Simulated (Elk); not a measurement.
## Eigenvalues along a path: CaSi2

```
cell (Å)
  3.8500 0.0000 0.0000
  -1.9250 3.3342 0.0000
  0.0000 0.0000 5.2000
atom  nuclear charge  fractional position
  1  20.00  0.0000 0.0000 0.0000
  2  14.00  0.3333 0.6667 0.4000
  3  14.00  0.6667 0.3333 0.6000
```

The cell is entry 1536814 of the Crystallography Open Database, unrelaxed.

All numbers are PBEsol results (scalar-relativistic) from Elk 11.2.3 (with local patches), with a Γ-centred 9×9×6 k mesh, Fermi–Dirac smearing of 0.054 eV, R·Kmax = 7.5, lmax = 8, sphere radii Ca 2.40, Si 2.20 bohr, no spin polarisation. Methods: all-electron APW+lo with Dirac cores.

Elk's basis wasn't converged run by run.

Path points, in fractions of the reciprocal vectors: Γ (0.000, 0.000, 0.000), M (0.500, 0.000, 0.000), K (0.333, 0.333, 0.000), A (0.000, 0.000, 0.500), L (0.500, 0.000, 0.500), H (0.333, 0.333, 0.500). Levels in eV from the Fermi level; bands 2 to 18, counted from the lowest band of the run. The gap is zero.

```
# k(1/Å) point b2 b3 b4 b5 b6 b7 b8 b9 b10 b11 b12 b13 b14 b15 b16 b17 b18
0.000 Γ -22.52 -22.36 -22.36 -11.35 -4.64 -2.64 -1.04 -1.04 1.78 2.39 2.39 2.93 3.02 3.02 3.23 3.23 6.76
0.126 - -22.52 -22.37 -22.37 -11.30 -4.63 -2.57 -1.46 -1.13 1.91 2.18 2.36 2.95 3.11 3.21 3.25 3.41 6.30
0.251 - -22.51 -22.39 -22.37 -11.13 -4.64 -2.39 -2.30 -1.36 1.34 2.30 2.45 2.81 3.14 3.21 3.81 4.07 5.94
0.377 - -22.51 -22.41 -22.38 -10.86 -4.77 -3.09 -2.11 -1.65 0.81 2.10 2.19 2.42 3.32 3.63 4.57 4.87 5.93
0.503 - -22.50 -22.44 -22.38 -10.49 -5.25 -3.50 -1.92 -1.77 0.43 1.50 2.04 2.09 3.57 4.03 5.39 5.46 6.49
0.628 - -22.50 -22.47 -22.39 -10.02 -6.02 -3.53 -2.15 -1.46 0.22 0.93 1.80 1.88 3.90 4.37 5.54 6.37 6.90
0.754 - -22.50 -22.49 -22.39 -9.50 -6.83 -3.44 -2.31 -1.26 0.09 0.63 1.53 1.76 4.23 4.64 5.60 6.50 7.12
0.879 - -22.51 -22.49 -22.40 -9.02 -7.46 -3.36 -2.39 -1.18 -0.09 0.72 1.32 1.70 4.45 4.74 5.65 6.41 6.76
0.942 M -22.51 -22.49 -22.40 -8.92 -7.57 -3.35 -2.40 -1.17 -0.13 0.75 1.28 1.69 4.48 4.74 5.66 6.45 6.65
1.003 - -22.51 -22.49 -22.40 -8.91 -7.57 -3.36 -2.50 -1.19 -0.01 0.81 1.27 1.71 4.48 4.73 5.66 6.44 6.56
1.124 - -22.50 -22.49 -22.41 -8.81 -7.54 -3.60 -2.87 -1.34 0.45 1.22 1.35 1.82 4.52 4.66 5.63 6.18 6.37
1.244 - -22.49 -22.49 -22.43 -8.62 -7.53 -4.24 -2.82 -1.60 0.76 1.16 1.97 2.38 4.54 4.58 5.56 5.89 6.13
1.365 - -22.49 -22.48 -22.45 -8.33 -7.63 -4.78 -2.59 -1.93 1.01 1.12 2.08 3.28 4.57 4.65 5.35 5.79 5.80
1.486 K -22.49 -22.47 -22.47 -7.94 -7.94 -4.97 -2.28 -2.28 1.11 1.11 2.12 3.54 4.77 4.77 5.05 5.78 5.78
1.607 - -22.49 -22.48 -22.45 -8.45 -7.47 -4.81 -2.62 -1.91 0.99 1.14 2.10 3.38 4.61 4.82 5.09 5.73 5.79
1.728 - -22.49 -22.48 -22.43 -9.03 -6.91 -4.41 -2.93 -1.57 0.74 1.23 2.08 2.98 4.54 4.55 5.07 5.83 5.93
1.849 - -22.50 -22.48 -22.41 -9.60 -6.29 -3.87 -3.18 -1.40 0.64 1.37 2.11 2.54 4.08 4.36 4.91 5.97 6.36
1.970 - -22.50 -22.46 -22.40 -10.12 -5.64 -3.34 -3.24 -1.52 0.84 1.55 2.20 2.22 3.63 4.07 4.67 5.96 6.78
2.091 - -22.51 -22.44 -22.39 -10.55 -5.06 -3.30 -2.57 -1.82 1.17 1.76 2.08 2.40 3.22 3.76 4.41 5.89 6.36
2.212 - -22.51 -22.41 -22.38 -10.90 -4.73 -2.90 -2.15 -1.93 1.37 1.98 2.35 2.65 2.88 3.49 4.15 5.20 5.84
2.332 - -22.51 -22.39 -22.37 -11.15 -4.64 -2.41 -2.19 -1.43 1.60 2.16 2.55 2.74 2.92 3.29 3.81 4.04 5.95
2.453 - -22.52 -22.37 -22.37 -11.30 -4.63 -2.58 -1.43 -1.13 2.01 2.07 2.36 2.96 3.10 3.21 3.29 3.36 6.31
2.574 Γ -22.52 -22.36 -22.36 -11.35 -4.64 -2.64 -1.04 -1.04 1.78 2.39 2.39 2.93 3.02 3.02 3.23 3.23 6.76
2.695 - -22.52 -22.36 -22.36 -11.33 -4.91 -2.28 -1.01 -1.01 1.79 2.11 2.11 2.91 3.05 3.05 3.47 3.47 6.51
2.816 - -22.52 -22.36 -22.36 -11.26 -5.43 -1.52 -0.94 -0.94 1.70 1.70 1.82 2.83 2.84 2.84 4.08 4.08 6.14
2.937 - -22.53 -22.36 -22.36 -11.17 -5.90 -0.84 -0.84 -0.64 1.36 1.36 1.86 2.52 2.60 2.60 4.76 4.76 6.06
3.058 - -22.53 -22.36 -22.36 -11.10 -6.22 -0.75 -0.75 0.28 1.13 1.13 1.88 1.95 2.42 2.42 5.38 5.38 6.39
3.178 A -22.53 -22.36 -22.36 -11.07 -6.34 -0.71 -0.71 1.04 1.04 1.14 1.17 1.92 2.36 2.36 5.67 5.67 7.04
3.304 - -22.53 -22.37 -22.37 -11.02 -6.28 -1.27 -0.90 0.62 1.23 1.24 1.54 2.25 2.46 2.49 5.41 5.66 6.80
3.430 - -22.52 -22.39 -22.37 -10.87 -6.13 -2.29 -1.28 0.10 1.38 1.60 1.64 2.32 2.76 3.52 5.04 5.63 6.16
3.555 - -22.52 -22.41 -22.38 -10.63 -5.90 -3.33 -1.68 -0.44 1.43 1.60 1.98 2.36 3.20 4.63 4.77 5.54 5.75
3.681 - -22.51 -22.44 -22.38 -10.29 -5.72 -4.17 -2.03 -0.99 1.18 1.78 2.27 2.35 3.60 4.43 5.29 5.33 6.35
3.807 - -22.51 -22.47 -22.39 -9.88 -6.00 -4.40 -2.30 -1.57 0.96 1.78 2.17 2.72 3.86 4.34 5.03 5.63 6.62
3.932 - -22.50 -22.49 -22.39 -9.42 -6.65 -4.06 -2.49 -2.15 0.80 1.58 2.16 3.08 3.95 4.55 4.73 5.98 6.40
4.058 - -22.51 -22.50 -22.40 -9.03 -7.18 -3.60 -2.68 -2.59 0.72 1.44 2.15 3.38 3.90 4.54 4.86 6.18 6.32
4.121 L -22.51 -22.50 -22.40 -8.97 -7.27 -3.49 -2.79 -2.60 0.71 1.42 2.15 3.44 3.88 4.52 4.92 6.14 6.43
4.181 - -22.51 -22.50 -22.40 -8.95 -7.27 -3.49 -2.78 -2.67 0.82 1.40 2.15 3.41 3.86 4.49 4.90 6.18 6.50
4.302 - -22.50 -22.50 -22.41 -8.85 -7.29 -3.60 -3.03 -2.71 1.20 1.53 2.14 3.29 3.75 4.35 4.81 6.49 7.00
4.423 - -22.50 -22.49 -22.42 -8.65 -7.37 -4.02 -3.09 -2.61 0.80 2.19 2.33 3.34 3.79 4.25 4.61 6.94 7.39
4.544 - -22.49 -22.48 -22.45 -8.34 -7.57 -4.42 -2.94 -2.56 0.38 2.30 2.55 3.58 3.91 4.32 4.88 6.89 7.27
4.665 H -22.49 -22.46 -22.46 -7.94 -7.94 -4.56 -2.71 -2.71 0.21 2.44 2.44 3.87 3.87 4.03 5.86 6.53 6.53
4.786 - -22.49 -22.48 -22.45 -8.44 -7.45 -4.44 -3.08 -2.41 0.37 2.32 2.55 3.56 3.87 4.36 5.32 5.90 7.61
4.906 - -22.50 -22.48 -22.43 -8.97 -6.88 -4.13 -3.57 -2.04 0.77 2.25 2.55 3.22 3.86 4.69 4.78 5.41 7.10
5.027 - -22.50 -22.47 -22.41 -9.49 -6.28 -4.03 -3.69 -1.63 1.24 2.25 2.36 3.00 3.62 4.62 4.73 5.15 6.66
5.148 - -22.51 -22.46 -22.40 -9.96 -5.79 -4.25 -3.15 -1.17 1.60 2.07 2.29 2.89 3.21 4.55 4.77 5.08 6.20
5.269 - -22.51 -22.44 -22.39 -10.35 -5.72 -3.90 -2.56 -0.68 1.66 1.78 2.35 2.81 2.82 4.61 4.89 4.92 6.07
5.390 - -22.52 -22.41 -22.38 -10.66 -5.92 -3.11 -1.94 -0.20 1.48 1.58 2.35 2.45 2.66 4.41 4.93 5.07 6.36
5.511 - -22.52 -22.39 -22.37 -10.88 -6.14 -2.16 -1.36 0.25 1.29 1.40 2.03 2.35 2.47 3.46 5.10 5.52 6.43
5.632 - -22.53 -22.37 -22.36 -11.02 -6.29 -1.22 -0.90 0.66 1.15 1.25 1.57 2.26 2.35 2.54 5.43 5.66 6.84
5.753 A -22.53 -22.36 -22.36 -11.07 -6.34 -0.71 -0.71 1.04 1.04 1.14 1.17 1.92 2.36 2.36 5.67 5.67 7.04
```

Cost: the Elk run behind this (3 atoms in its input) took 67 s on one thread of Arm Neoverse N1. The command was `OMP_NUM_THREADS=1 elk`. The host was shared with other jobs, which can slow a run.
